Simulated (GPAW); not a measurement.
# AgCl (Chlorargyrite) (Fm-3m) in GPAW: notebook

Aim: see how the results for AgCl (Chlorargyrite) move with the level of theory and the settings. Levels: PBEsol+D3, PBEsol+D3(BJ). Tasks: relaxation of cell and atoms.

Program: GPAW 26.7.0. These are calculated values, not measurements. Logs are shortened: lines on timing, memory, paths and dates and some standing lists are left out, and cuts for length are marked. The log counts tension as positive stress, the text compression.

**1. The structure**

The structure is cubic, space group Fm-3m (No. 225). The conventional cell has a = 5.470 Å, b = 5.470 Å, c = 5.470 Å, α = 90.00°, β = 90.00°, γ = 90.00°. Around Ag (site symmetry m-3m) lie 6 Cl at 2.73 Å. Around Cl (site symmetry m-3m) lie 6 Ag at 2.73 Å.

**2. Relaxation of cell and atoms, PBEsol+D3**

Contents of run.py:

```python
from ase import Atoms
from ase.calculators.mixing import SumCalculator
from ase.filters import FrechetCellFilter
from ase.io import write
from ase.optimize import BFGS
from dftd3.ase import DFTD3
from gpaw import GPAW, PW, setup_paths

setup_paths.insert(0, '.')

atoms = Atoms(['Ag', 'Cl'],
              cell=[[0.0, 2.735, 2.735],
                    [2.735, 0.0, 2.735],
                    [2.735, 2.735, 0.0]],
              scaled_positions=[[0.0, 0.0, 0.0],
                                [0.5, 0.5, 0.5]],
              pbc=True)

calc = GPAW(mode=PW(600),
            xc='PBEsol',
            kpts={'size': (8, 8, 8), 'gamma': True},
            occupations={'name': 'fermi-dirac', 'width': 0.05},
            nbands=23,
            convergence={'density': 1e-05, 'forces': 0.0001},
            maxiter=150,
            txt='gpaw.txt')
atoms.calc = SumCalculator([calc, DFTD3(method='pbesol', damping='d3zero')])
opt = BFGS(FrechetCellFilter(atoms), trajectory='relax.traj', logfile='-')
done = opt.run(fmax=0.02, steps=60)
calc.write('gs.gpw')
write('result.traj', atoms)
print('Converged:', done)
print('Cell:', atoms.cell.cellpar().round(4))
print('Volume:', round(atoms.get_volume(), 4))
print(atoms.get_scaled_positions().round(5))
```

Potentials or basis: PAW data sets generated in the run's folder for this functional, pw.

Started as:

```sh
$ gpaw-setup -f PBEsol Ag Cl
$ OMP_NUM_THREADS=1 python run.py
```

gpaw.txt:

```text
__  _  _
 | _ |_)|_||  |
 |__||  | ||/\| - 26.7.0

Input parameters:
  mode=PW(ecut=600.0),
  convergence={'density': 1e-05, 'forces': 0.0001},
  kpts=MonkhorstPack(size=(8, 8, 8), gamma=True),
  maxiter=150,
  nbands=23,
  occupations=Occupations(name='fermi-dirac', width=0.05),
  xc=XC(name='PBEsol')

Diagonalizing LCAO Hamiltonian
Converting LCAO to pw mode

                Cl

       Ag

Atoms  # Å, Bohr magnetons
|   | symbol |        x |        y |        z |    initial magnetic moments |
|---|--------|----------|----------|----------|-----------------------------|
| 0 |     Ag | 0.000000 | 0.000000 | 0.000000 | ( 0.0000,  0.0000,  0.0000) |
| 1 |     Cl | 2.735000 | 2.735000 | 2.735000 | ( 0.0000,  0.0000,  0.0000) |

Unit cell  # Å
| periodic |        x |        y |        z |  lengths |    angles |
|----------|----------|----------|----------|----------|-----------|
|      yes | 0.000000 | 2.735000 | 2.735000 | 3.867874 | 60.000000 |
|      yes | 2.735000 | 0.000000 | 2.735000 | 3.867874 | 60.000000 |
|      yes | 2.735000 | 2.735000 | 0.000000 | 3.867874 | 60.000000 |

Number of symmetries: 48
Symmetry operations  # r_c * U_cc + t_c -> r_c
|    | kind |            matrix            |
|----|------|------------------------------|
|  0 |  σ   |  1, 0, 0,  1, 0,-1,  1,-1, 0 |
|  1 |  C2  |  1, 0, 0,  1,-1, 0,  1, 0,-1 |
|  2 |  E   |  1, 0, 0,  0, 1, 0,  0, 0, 1 |
|  3 |  σ   |  1, 0, 0,  0, 0, 1,  0, 1, 0 |
|  4 |  C4  |  1, 0,-1,  1, 0, 0,  1,-1, 0 |
|  5 |  S6  |  1, 0,-1,  1,-1, 0,  1, 0, 0 |
|  6 |  σ   |  1, 0,-1,  0, 1,-1,  0, 0,-1 |
|  7 |  C3  |  1, 0,-1,  0, 0,-1,  0, 1,-1 |
|  8 |  S6  |  1,-1, 0,  1, 0, 0,  1, 0,-1 |
[... 236 lines left out ...]
Stress tensor  # eV/Ang^3
|        x |        y |        z |
|----------|----------|----------|
| 0.003632 | 0.000000 | 0.000000 |
| 0.000000 | 0.003632 | 0.000000 |
| 0.000000 | 0.000000 | 0.003632 |

Forces  # eV/Ang
|        x |        y |       z |
|----------|----------|---------|
| -0.00000 |  0.00000 | 0.00000 |  # Ag   0
|  0.00000 | -0.00000 | 0.00000 |  # Cl   1

Interpolating wave functions to new cell

                Cl

       Ag

Atoms  # Å, Bohr magnetons
|   | symbol |         x |         y |         z |    initial magnetic moments |
|---|--------|-----------|-----------|-----------|-----------------------------|
| 0 |     Ag | -0.000000 | -0.000000 | -0.000000 | ( 0.0000,  0.0000,  0.0000) |
| 1 |     Cl |  2.728830 |  2.728830 |  2.728830 | ( 0.0000,  0.0000,  0.0000) |

Unit cell  # Å
| periodic |        x |         y |         z |  lengths |    angles |
|----------|----------|-----------|-----------|----------|-----------|
|      yes | 0.000000 |  2.728830 |  2.728830 | 3.859148 | 60.000000 |
[... 284 lines left out ...]
Symmetry operations  # r_c * U_cc + t_c -> r_c
|    | kind |            matrix            |
|----|------|------------------------------|
|  0 |  σ   |  1, 0, 0,  1, 0,-1,  1,-1, 0 |
|  1 |  C2  |  1, 0, 0,  1,-1, 0,  1, 0,-1 |
|  2 |  E   |  1, 0, 0,  0, 1, 0,  0, 0, 1 |
|  3 |  σ   |  1, 0, 0,  0, 0, 1,  0, 1, 0 |
|  4 |  C4  |  1, 0,-1,  1, 0, 0,  1,-1, 0 |
|  5 |  S6  |  1, 0,-1,  1,-1, 0,  1, 0, 0 |
|  6 |  σ   |  1, 0,-1,  0, 1,-1,  0, 0,-1 |
|  7 |  C3  |  1, 0,-1,  0, 0,-1,  0, 1,-1 |
|  8 |  S6  |  1,-1, 0,  1, 0, 0,  1, 0,-1 |
[... 173 lines left out ...]
SCF iterations
|iter     | |      energy | eigst |  dens |force |
|---------|-|-------------|-------|-------|------|
|iter:   1| |   -6.264698 | -1.37 |       |      |
|iter:   2| |   -6.239925 | -3.82 | -1.55 |      |
|iter:   3| |   -6.147275 | -2.78 | -1.60 |      |
|iter:   4| |   -6.146815 | -4.37 | -2.48 |      |
|iter:   5| |   -6.146913c| -4.74 | -2.85 |      |
|iter:   6| |   -6.146913c| -6.43 | -3.70 |      |
|iter:   7| |   -6.146914c| -7.69c| -4.09 |      |
|iter:   8| |   -6.146914c| -8.23c| -4.47 |      |
|iter:   9| |   -6.146914c| -9.55c| -5.59c|      |
|iter:  10| |   -6.146914c|-10.25c| -6.00c|-24.89c|

Converged in 10 steps
Energy contributions relative to reference atoms: (reference = -157065.071766)

Energy contributions:
  Kinetic:          11.426518
  Coulomb:         -10.627612
  Zero:              0.070500
  External:          0.000000
  Xc:               -7.016314
  Entropy:          -0.000013
  Spinorbit:         0.000000
  ----------------------------
  Free energy:      -6.146921
  Extrapolated:     -6.146914
[... 28 lines left out ...]
Gap: 0.704 eV
Transition (v -> c):
  (s=0, k=28, n=11, [0.50, 0.50, 0.50]) -> (s=0, k=0, n=12, [0.00, 0.00, 0.00])
Direct/indirect transitions are different
Direct gap: 3.339 eV
Transition at: (s=0, k=2, n=11, [0.12, 0.12, 0.12])

Stress tensor  # eV/Ang^3
|         x |         y |         z |
|-----------|-----------|-----------|
| -0.013204 |  0.000000 |  0.000000 |
|  0.000000 | -0.013204 | -0.000000 |
|  0.000000 | -0.000000 | -0.013204 |

Forces  # eV/Ang
|       x |        y |        z |
|---------|----------|----------|
| 0.00000 | -0.00000 |  0.00000 |  # Ag   0
| 0.00000 |  0.00000 | -0.00000 |  # Cl   1

Interpolating wave functions to new cell

               Cl

       Ag

Atoms  # Å, Bohr magnetons
|   | symbol |        x |         y |        z |    initial magnetic moments |
|---|--------|----------|-----------|----------|-----------------------------|
| 0 |     Ag | 0.000000 | -0.000000 | 0.000000 | ( 0.0000,  0.0000,  0.0000) |
| 1 |     Cl | 2.697249 |  2.697249 | 2.697249 | ( 0.0000,  0.0000,  0.0000) |

Unit cell  # Å
| periodic |        x |         y |        z |  lengths |    angles |
|----------|----------|-----------|----------|----------|-----------|
|      yes | 0.000000 |  2.697249 | 2.697249 | 3.814486 | 60.000000 |
|      yes | 2.697249 | -0.000000 | 2.697249 | 3.814486 | 60.000000 |
|      yes | 2.697249 |  2.697249 | 0.000000 | 3.814486 | 60.000000 |

Number of symmetries: 48
Symmetry operations  # r_c * U_cc + t_c -> r_c
|    | kind |            matrix            |
|----|------|------------------------------|
|  0 |  σ   |  1, 0, 0,  1, 0,-1,  1,-1, 0 |
|  1 |  C2  |  1, 0, 0,  1,-1, 0,  1, 0,-1 |
|  2 |  E   |  1, 0, 0,  0, 1, 0,  0, 0, 1 |
|  3 |  σ   |  1, 0, 0,  0, 0, 1,  0, 1, 0 |
|  4 |  C4  |  1, 0,-1,  1, 0, 0,  1,-1, 0 |
|  5 |  S6  |  1, 0,-1,  1,-1, 0,  1, 0, 0 |
|  6 |  σ   |  1, 0,-1,  0, 1,-1,  0, 0,-1 |
|  7 |  C3  |  1, 0,-1,  0, 0,-1,  0, 1,-1 |
|  8 |  S6  |  1,-1, 0,  1, 0, 0,  1, 0,-1 |
[... 227 lines left out ...]
Gap: 0.704 eV
Transition (v -> c):
  (s=0, k=28, n=11, [0.50, 0.50, 0.50]) -> (s=0, k=0, n=12, [0.00, 0.00, 0.00])
Direct/indirect transitions are different
Direct gap: 3.328 eV
Transition at: (s=0, k=2, n=11, [0.12, 0.12, 0.12])

Stress tensor  # eV/Ang^3
|         x |         y |         z |
|-----------|-----------|-----------|
| -0.012014 |  0.000000 | -0.000000 |
|  0.000000 | -0.012014 | -0.000000 |
| -0.000000 | -0.000000 | -0.012014 |

Forces  # eV/Ang
|        x |        y |        z |
|----------|----------|----------|
|  0.00000 | -0.00000 |  0.00000 |  # Ag   0
| -0.00000 |  0.00000 | -0.00000 |  # Cl   1

# Writing to gs.gpw (mode='')
```

Run time: 78 s. Hardware: 1 thread of Intel Xeon Platinum 8259CL at 2.50GHz (Skylake/Cascade Lake), shared host; peak memory 0.22 GiB.

Results:

| Property | Result |
| --- | --- |
| Free energy | -6.6958 eV |
| Relaxed volume | 19.62 Å³/atom |
| Relaxed cell | a = 3.814 Å, b = 3.814 Å, c = 3.814 Å, α = 60.00°, β = 60.00°, γ = 60.00° |
| Space group after relaxing (to 0.05 Å) | Fm-3m (No. 225) |
| Energy gained by relaxing | 6.3 meV/atom |
| Ionic steps | 4 |
| Pressure after relaxing | 0.0 GPa |
| Band gap on the k mesh | 0.70 eV, indirect (least direct gap 3.33 eV) |
| Dispersion energy per atom | -0.274 eV |

Step by step:
```csv
step,energy change (eV),largest force (eV/Å),pressure (GPa),volume (Å³)
1,0.0000,0.0000,-2.48,40.92
2,-0.0038,0.0000,-2.11,40.64
3,-0.0124,0.0000,0.18,39.13
4,-0.0126,0.0000,-0.01,39.25
```

Final structure:
```cif
data_structure
_symmetry_space_group_name_H-M 'P 1'
_symmetry_Int_Tables_number 1
_cell_length_a 3.8145
_cell_length_b 3.8145
_cell_length_c 3.8145
_cell_angle_alpha 60.000
_cell_angle_beta 60.000
_cell_angle_gamma 60.000
_cell_volume 39.25
loop_
_atom_site_label
_atom_site_type_symbol
_atom_site_fract_x
_atom_site_fract_y
_atom_site_fract_z
_atom_site_occupancy
Ag1 Ag 0.00000 0.00000 0.00000 1
Cl1 Cl 0.50000 0.50000 0.50000 1
```

Caveat: the real-space grid changes only in steps as the cell moves. A hybrid or GW would open this gap; PBEsol tends to underestimate it.

**3. Relaxation of cell and atoms, PBEsol+D3(BJ)**

Changes to run.py since step 2:

```diff
@@ -26,3 +26,3 @@
             txt='gpaw.txt')
-atoms.calc = SumCalculator([calc, DFTD3(method='pbesol', damping='d3zero')])
+atoms.calc = SumCalculator([calc, DFTD3(method='pbesol', damping='d3bj')])
 opt = BFGS(FrechetCellFilter(atoms), trajectory='relax.traj', logfile='-')
```

Potentials or basis: PAW data sets generated in the run's folder for this functional, pw.

Started as:

```sh
$ gpaw-setup -f PBEsol Ag Cl
$ OMP_NUM_THREADS=1 python run.py
```

gpaw.txt:

```text
__  _  _
 | _ |_)|_||  |
 |__||  | ||/\| - 26.7.0

Input parameters:
  mode=PW(ecut=600.0),
  convergence={'density': 1e-05, 'forces': 0.0001},
  kpts=MonkhorstPack(size=(8, 8, 8), gamma=True),
  maxiter=150,
  nbands=23,
  occupations=Occupations(name='fermi-dirac', width=0.05),
  xc=XC(name='PBEsol')

Diagonalizing LCAO Hamiltonian
Converting LCAO to pw mode

                Cl

       Ag

Atoms  # Å, Bohr magnetons
|   | symbol |        x |        y |        z |    initial magnetic moments |
|---|--------|----------|----------|----------|-----------------------------|
| 0 |     Ag | 0.000000 | 0.000000 | 0.000000 | ( 0.0000,  0.0000,  0.0000) |
| 1 |     Cl | 2.735000 | 2.735000 | 2.735000 | ( 0.0000,  0.0000,  0.0000) |

Unit cell  # Å
[... 834 lines left out ...]

Atoms  # Å, Bohr magnetons
|   | symbol |        x |         y |        z |    initial magnetic moments |
|---|--------|----------|-----------|----------|-----------------------------|
| 0 |     Ag | 0.000000 | -0.000000 | 0.000000 | ( 0.0000,  0.0000,  0.0000) |
| 1 |     Cl | 2.689072 |  2.689072 | 2.689072 | ( 0.0000,  0.0000,  0.0000) |

Unit cell  # Å
| periodic |         x |        y |        z |  lengths |    angles |
|----------|-----------|----------|----------|----------|-----------|
|      yes | -0.000000 | 2.689072 | 2.689072 | 3.802922 | 60.000000 |
|      yes |  2.689072 | 0.000000 | 2.689072 | 3.802922 | 60.000000 |
|      yes |  2.689072 | 2.689072 | 0.000000 | 3.802922 | 60.000000 |

Number of symmetries: 48
Symmetry operations  # r_c * U_cc + t_c -> r_c
|    | kind |            matrix            |
|----|------|------------------------------|
|  0 |  σ   |  1, 0, 0,  1, 0,-1,  1,-1, 0 |
|  1 |  C2  |  1, 0, 0,  1,-1, 0,  1, 0,-1 |
|  2 |  E   |  1, 0, 0,  0, 1, 0,  0, 0, 1 |
|  3 |  σ   |  1, 0, 0,  0, 0, 1,  0, 1, 0 |
|  4 |  C4  |  1, 0,-1,  1, 0, 0,  1,-1, 0 |
|  5 |  S6  |  1, 0,-1,  1,-1, 0,  1, 0, 0 |
|  6 |  σ   |  1, 0,-1,  0, 1,-1,  0, 0,-1 |
|  7 |  C3  |  1, 0,-1,  0, 0,-1,  0, 1,-1 |
|  8 |  S6  |  1,-1, 0,  1, 0, 0,  1, 0,-1 |
[... 234 lines left out ...]
Stress tensor  # eV/Ang^3
|         x |         y |         z |
|-----------|-----------|-----------|
| -0.015905 |  0.000000 | -0.000000 |
|  0.000000 | -0.015905 |  0.000000 |
| -0.000000 |  0.000000 | -0.015905 |

Forces  # eV/Ang
|        x |        y |       z |
|----------|----------|---------|
| -0.00000 | -0.00000 | 0.00000 |  # Ag   0
|  0.00000 | -0.00000 | 0.00000 |  # Cl   1

# Writing to gs.gpw (mode='')
```

Wall time 78 s (1 thread of Intel Xeon Platinum 8259CL at 2.50GHz (Skylake/Cascade Lake), shared host); peak memory 0.22 GiB.

Results:

| Quantity | Value |
| --- | --- |
| Free energy | -6.7541 eV |
| Relaxed volume | 19.44 Å³/atom |
| Relaxed cell | a = 3.803 Å, b = 3.803 Å, c = 3.803 Å, α = 60.00°, β = 60.00°, γ = 60.00° |
| Space group after relaxing (to 0.05 Å) | Fm-3m (No. 225) |
| Energy gained by relaxing | 9.1 meV/atom |
| Ionic steps | 4 |
| Pressure after relaxing | 0.0 GPa |
| Band gap on the k mesh | 0.71 eV, indirect (least direct gap 3.36 eV) |
| Dispersion energy per atom | -0.305 eV |

The path:
```csv
step,energy change (eV),largest force (eV/Å),pressure (GPa),volume (Å³)
1,0.0000,0.0000,-2.89,40.92
2,-0.0052,0.0000,-2.49,40.59
3,-0.0179,0.0000,0.25,38.73
4,-0.0182,0.0000,-0.02,38.89
```

Final structure:
```yaml
crystal:
  lattice:
    - [0.00000, 2.68907, 2.68907]
    - [2.68907, 0.00000, 2.68907]
    - [2.68907, 2.68907, 0.00000]
  atoms:
    - { symbol: Ag, position: [0.00000, 0.00000, 0.00000] }
    - { symbol: Cl, position: [0.50000, 0.50000, 0.50000] }
```

Caveat: the real-space grid changes only in steps as the cell moves. PBEsol gaps usually lie below the measured ones, often by a third to a half.
